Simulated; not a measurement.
The system is ZrSeS.

```
Zr Se S
1.0
     3.75002    0.00000    0.00000
    -1.87501    3.24762    0.00000
     0.00000    0.00000    6.23482
Zr Se S
1 1 1
Direct
  0.00000 0.00000 0.01251
  0.66667 0.33333 0.75338
  0.33333 0.66667 0.23411
```

The cell comes from a database or a generator and needn't be the stable form of this composition.

Base run:

```yaml
Program: an electronic-structure code
Functional: PBEsol
Potentials_or_basis: all-electron LAPW, scalar-relativistic
Cutoff: 213 eV
Density_cutoff: 850 eV
Basis_error_allowed: 0.002 eV/atom
k_mesh: 8 × 8 × 5
Occupations: fermi-dirac, width 0.05 eV
Spin: no spin polarisation
Hubbard_terms: Zr d U = 8 eV
```

Its results: band gap on the k mesh 2.40 eV, indirect (least direct gap 3.05 eV); pressure 5.2 GPa; largest force 0.514 eV/Å.

Problem. The run is repeated on the same cell with these changes: hubbard terms from Zr d U = 8 eV to none. What comes out?

Solution. Band gap on the k mesh 0.65 eV, indirect (least direct gap 1.22 eV); pressure -2.4 GPa; largest force 0.176 eV/Å.

The U term pushes filled and empty states of the shell apart.

Caveats: an odd mesh through Γ misses points on the zone boundary, where band edges often lie; this functional lacks dispersion, which binds the layers, so the pressure and a relaxed spacing across them are unreliable; U is the effective U less J, on atomic orbitals that reach past the spheres (some runs).

Not every run made on this cell is shown here.

Run times: of two timed runs behind this (inputs of 3 atoms), the shorter needed 18 s of wall time and the longer 28 s, on 2 threads of Intel Xeon Platinum 8259CL (Skylake/Cascade Lake). Launch command: `dft run input.yaml --threads 2 --pin off --max-ram 8192MiB --backend cpu --events-out ev --progress --plain --runs-dir out`. The hosts were shared with other jobs. The program was a development build.
